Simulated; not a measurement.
Space group P6/mmm (No. 191). a = 5.260 Å, b = 5.260 Å, c = 4.381 Å, α = 90.00°, β = 90.00°, γ = 120.00°
| atom | site | symmetry | x | y | z |
| --- | --- | --- | --- | --- | --- |
| Ca | 1a | 6/mmm | 0.0000 | 0.0000 | 0.0000 |
| Pd | 3g | mmm | 0.5000 | 0.0000 | 0.5000 |
| Pd | 2c | -6m2 | 0.3333 | 0.6667 | 0.0000 |

Equation of state of this CaPd5 structure (not necessarily the ground state), with shape and atoms relaxed at each volume where symmetry leaves them free. It has no gap at any of these volumes. The calculation used DFT PBEsol, scalar-relativistic, plane waves, PAW.

Plane waves to 420 eV, a k mesh through Γ of 12×12×8 on the computed 6-atom cell and Gaussian smearing (0.10 eV); no spin polarisation.

```tsv
V (Å³/atom)	E − E(largest V) (meV/atom)	P (GPa)
15.396	77.47	24.14
15.921	11.60	16.35
16.446	-30.97	9.87
16.971	-54.16	4.48
17.496	-61.23	0.00
18.020	-54.89	-3.73
18.545	-37.41	-6.83
19.245	0.00	-10.14
```

Q: Fit a third-order Birch–Murnaghan equation to E(V).

A: V0 = 17.49 Å³/atom, B0 = 136 GPa, B0' = 5.1.

Wall-clock times with 6 atoms in the input, where recorded: PBEsol fixed-volume relaxation (7 runs), 1.7 to 2.2 min each; PBEsol cell relaxation, 2.6 min. They ran on one thread of Arm Neoverse V1. Each time covers all that its run computed. The hosts were shared, and the program was a development build.
